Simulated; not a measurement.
Input and command of a calculation (plane waves; scalar-relativistic PAW potentials unless the input names others):

```yaml
crystal:
  lattice:
    - [-2.1489945116, 2.1489945116, 2.1489945116]
    - [2.1489945116, -2.1489945116, 2.1489945116]
    - [2.1489945116, 2.1489945116, -2.1489945116]
  atoms:
    - { symbol: Ca, position: [0.0, 0.0, 0.0] }
basis:
  ecutwfc: 420
kpoints:
  mp_grid: { grid: [14, 14, 14] }
hamiltonian:
  xc: pbe
scf:
  occupations: { method: gaussian, width: 0.1 }
  max_iter: 1
output:
  forces: true
  eigenvalues: true
  stress: true
```

```bash
dft run input.yaml --threads 1 --pin off --max-ram 1331MiB --backend cpu --events-out ev --progress --plain --runs-dir out
```

Abridged log:
```
Basis set: ecut = 420 eV, 767 PW (Γ), exchange–correlation on 50×50×50 points (8 copies of the dense FFT grid, shifted against one another)
Bands: 9, of which v1, the nominal top of the filled ones, is band 5 counted from 1 (4 counted from 0)
Symmetry: 48 space group operations
k-points: 104 of 2744
SCF iter   1: F=—  HF=-1816.839214 eV  |F-HF|=—  |Δ(HF+E_count)|=         —  Δρ=9.52e-4  dr2=1.63e-4  ethr=1.77e-3  ⟨swp⟩=4.0  Hψ=14117  notcnv=0
```

Task: What should be changed?

Result: The fault is too few SCF iterations (scf.max_iter: not typed → 1, the first being the value of the sound run). Setting it back cures it. The log, from which this was withheld above, says: «Error: did not converge after 1 iterations: dr2 = 1.63e-4 (threshold 1.00e-7), under the density mixer `msr1`, which `scf.mixing.algorithm: auto` chose by the deck's other keys (type `scf.mixing.algorithm: msr1` to keep it); raise `scf.max_iter`, which need not help a stalled SCF, or adjust the mixing (`scf.mixing`) or, under a smearing, its width (`scf.occupations.width` …» The run stopped without converging. A reference run from the same start on usual settings converged with pressure 1.05 GPa, largest force 0.000 eV/Å, no gap on the mesh.

Cost: of two timed runs behind this (1 unconverged or failed), the shorter lasted 1.5 s of wall time and the longer 3.4 s, on one thread (processor not recorded). The program was a development build.
